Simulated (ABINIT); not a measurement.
TiCo3:

```
Co Ti
1.0
     3.57100    0.00000    0.00000
     0.00000    3.57100    0.00000
     0.00000    0.00000    3.57100
Co Ti
3 1
Cartesian
  1.7855 1.7855 0.0000
  1.7855 0.0000 1.7855
  0.0000 1.7855 1.7855
  0.0000 0.0000 0.0000
```

Base run:

| Quantity | Value |
| --- | --- |
| Program | ABINIT 10.8.3 (patched build) |
| Functional | PBEsol |
| Potentials or basis | JTH PAW PBE v2.0 |
| Cutoff | 707 eV |
| k mesh | 8 × 8 × 8 |
| Occupations | fermi-dirac, width 0.05 eV |
| Spin | collinear spin, ferromagnetic start |
| Starting moments | [2.0, 2.0, 2.0, 1.0] μB |

Its results: band gap on the k mesh none (metal or under the smearing width); pressure -5.7 GPa; net moment 1.60 μB per cell; site moments Co +0.65; Ti -0.23 μB.

**Question.** The run is repeated on the same cell with these changes: moments at the start from [2.0, 2.0, 2.0, 1.0] to [5.0, 5.0, 5.0, 2.5]. What comes out?

**Answer.** Band gap on the k mesh none (metal or under the smearing width); pressure -3.2 GPa; net moment 2.50 μB per cell; site moments Co +1.01; Ti -0.35 μB.

Caveats: the PAW data sets were made with another functional, which shifts forces and pressure a little; small starting moments can end in a higher magnetic state in this program (some runs); the moment fell far below its start of 5 μB, so a state of higher moment may lie lower in energy (some runs).

Time and hardware: of two timed runs behind this (PBEsol single point; inputs of 4 atoms), the shorter took 5.5 min of wall time and the longer 7.2 min, on one thread of Arm Neoverse V2. Launch command: `abinit run.abi > log 2>&1`. The hosts were shared, so the times are rough.
